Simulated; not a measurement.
The calculation used an electronic-structure code, DFT PBE, scalar-relativistic, plane waves, PAW. Settings: cutoff 420 eV, Γ-centred meshes spaced at most about 0.3 Å⁻¹, and about 0.25 Å⁻¹ or finer for metals (2π included), Gaussian smearing. No spin polarisation.

Each guess is relaxed in cell and atoms at zero pressure, on a coarse mesh first where it starts far from rest and then on a converged one. The steps can't lower the symmetry of the start, but it can rise. Energies are static (0 K, no zero-point motion).

Two unrelaxed guesses for Zr2S:

A.

Space group P4/nmm:1 (No. 129). a = 4.996 Å, b = 4.996 Å, c = 4.997 Å, α = 90.00°, β = 90.00°, γ = 90.00°
```json
{"atom": "Zr", "site": "2c", "symmetry": "4mm", "x": "0.5000", "y": "0.0000", "z": "0.0837"}
{"atom": "Zr", "site": "2a", "symmetry": "-4m2", "x": "0.5000", "y": "0.5000", "z": "0.0000"}
{"atom": "S", "site": "2c", "symmetry": "4mm", "x": "0.5000", "y": "0.0000", "z": "0.7182"}
```

B.

Space group Pn-3m:1 (No. 224). a = 5.090 Å, b = 5.090 Å, c = 5.090 Å, α = 90.00°, β = 90.00°, γ = 90.00°
```tsv
atom	site	symmetry	x	y	z
Zr	4c	.-3m	0.2500	0.2500	0.7500
S	2a	-43m	0.0000	0.0000	0.0000
```

Question: Do they relax into the same structure? If not, which is lower?

Answer: No. A ends lower, by 0.88 eV/atom. A: P4/nmm at 20.8 Å³/atom → P4/mmm at 21.1 Å³/atom; B: Pn-3m at 22.0 Å³/atom → Pn-3m (cuprite type) at 27.4 Å³/atom. Counting S atoms around Zr (those within 1.25 times the shortest such distance or 1.15 times the sum of covalent radii, 1.27 where that leaves under three; a slash parts the counts of unlike sites), the end of A has Zr 2/4 and the end of B has Zr 2. End of A. Conventional cell: a = 3.560 Å, c = 4.995 Å. Around Zr on its first site lie 2 S at 2.50 Å and 12 Zr at 3.55–3.56 Å; Zr on its second site has 4 S at 2.52 Å and 12 Zr at 3.55–3.56 Å; S has 6 Zr at 2.50–2.52 Å. End of B. Conventional cell: a = 5.476 Å. Zr has 2 S at 2.37 Å and 12 Zr at 3.87 Å; around S lie 4 Zr at 2.37 Å.

Ends held by symmetry can be saddle points. Neither end is the lowest form computed: that has space group Pnnm (No. 58), is reached from a Materials Project cell and lies 223 meV/atom below the better end. Some candidate types were left out of the draw beforehand, so a known form may be missing.
